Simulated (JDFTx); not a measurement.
A run of JDFTx 1.7.0 (patched build):

Contents of Cu3Pd.in:

```
lattice \
    6.9730893999     0.0000000000     0.0000000000 \
    0.0000000000     6.9730893999     0.0000000000 \
    0.0000000000     0.0000000000     6.9730893999
coords-type Lattice
ion Pd    -0.0039850000     0.0080550000     0.0015630000 1
ion Cu     0.5006490000     0.5039140000     0.0001100000 1
ion Cu     0.4882410000    -0.0031550000     0.4947910000 1
ion Cu    -0.0059900000     0.4801990000     0.4967540000 1

ion-species pseudo/Pd.upf
ion-species pseudo/Cu.upf
elec-cutoff 46 368
elec-ex-corr gga-PBEsol
kpoint-folding 7 7 7
elec-smearing Fermi 0.0018374661
elec-n-bands 48
electronic-SCF nIterations 100 energyDiffThreshold 1e-09
electronic-minimize nIterations 30 energyDiffThreshold 1e-7
converge-empty-states yes
forces-output-coords Cartesian

dump-name run.$VAR
dump End Ecomponents EigStats BandEigs Kpoints Forces Stress
```

Potentials or basis: PseudoDojo-SR-PBEsol-0.4.1-standard with smoothed tails.

Run with:

```console
$ jdftx -c 1 -i Cu3Pd.in -o Cu3Pd.out
```

Hardware: 1 thread of AMD EPYC 7R43 64-Core Processor (Zen 3), with other jobs on the host.

Estimate the wall time of this run.

Wall time 23 min on 1 thread of AMD EPYC 7R43 64-Core Processor (Zen 3) (shared host), peak memory 1.6 GiB. Counts: scf iterations 12, bands 48, k points 172, plane waves 5053.
